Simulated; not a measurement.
Runs of the program on TePt. Symmetry: R-3m, No. 166, trigonal system. The conventional cell has a = 3.963 Å, b = 3.963 Å, c = 19.983 Å, α = 90.00°, β = 90.00°, γ = 120.00°. Pt (site symmetry 3m) is surrounded by 3 Te at 2.59 Å and 3 Pt at 2.72 Å. Te (site symmetry 3m) is surrounded by 3 Pt at 2.59 Å.

```csv
task,level,spin,cell,k mesh,cutoff (eV),smearing,points for each segment of the path,gap on the mesh (eV),pressure (GPa),relaxed volume (Å³/atom),largest force (eV/Å)
band structure,r2SCAN,"SOC, no magnetisation",as given,6 × 6 × 6,500,fermi-dirac 0.05 eV,14,none,2.5,-,0.16
single point,PBE,off,as given,8 × 8 × 8,420,gaussian 0.014 eV,-,none,5.0,-,0.35
single point,PBE,off,as given,8 × 8 × 8,420,gaussian 0.018 eV,-,none,5.0,-,0.35
single point,PBE,off,as given,8 × 8 × 8,420,gaussian 0.021 eV,-,none,5.0,-,0.35
relaxation of cell and atoms,revPBE+D4,off,relaxed,8 × 8 × 8,420,fermi-dirac 0.05 eV,-,-,0.0,21.95,-
phonons,LDA,off,as given,6 × 6 × 6,420,fermi-dirac 0.05 eV,-,none,-,-,-
relaxation of cell and atoms,BLYP+D4,off,relaxed,8 × 8 × 8,420,fermi-dirac 0.05 eV,-,-,0.0,22.96,-
single point,PBE,off,as given,8 × 8 × 8,420,gaussian 0.03 eV,-,none,5.0,-,0.35
single point,PBE,off,as given,8 × 8 × 8,420,gaussian 0.015 eV,-,none,5.0,-,0.35
single point,PBE,off,as given,8 × 8 × 8,420,gaussian 0.012 eV,-,none,5.0,-,0.35
band structure,r2SCAN,off,as given,8 × 8 × 8,500,fermi-dirac 0.05 eV,14,none,(a),-,0.12
relaxation of cell and atoms,revPBE+D3(BJ),off,relaxed,8 × 8 × 8,420,fermi-dirac 0.05 eV,-,-,0.0,(b),-
```

Alike in all rows: potentials or basis built-in PAW.

Q: Estimate the missing entries.

A: (a) 2.6; (b) 21.66.

Caveats: the PAW data sets come from PBE, with cores solved anew for the run's functional, which leaves a small shift of forces and pressure (some runs); the plane-wave basis is chosen anew once the cell has moved, so the energies of steps on either side of that aren't comparable (some runs); spin-orbit coupling is left out, which moves the levels of the heavy elements (some runs).

A k mesh can miss the band edges, and rows without SOC leave out spin-orbit coupling on Pt, Te.

A gap of «none» marks a metal or a gap under the smearing width.

Wall time of the runs: PBE single point (6 runs, 4 atoms), 4.5 to 6.7 s each; r2SCAN band structure (4 atoms), 21 s; BLYP+D4 cell relaxation (4 atoms), 25 s; revPBE+D4 cell relaxation (4 atoms), 27 s; revPBE+D3(BJ) cell relaxation (4 atoms), 34 s; LDA phonon run, 60 s; r2SCAN band structure with spin-orbit coupling (4 atoms), 3 min. They ran on 2 threads of Intel Xeon Platinum 8488C (Sapphire Rapids). Launch command: `dft run input.yaml --threads 2 --pin off --max-ram 5632MiB --backend cpu --events-out ev --progress --plain --runs-dir out`. Each time covers all that its run computed. The hosts were shared, and the program was a development build.
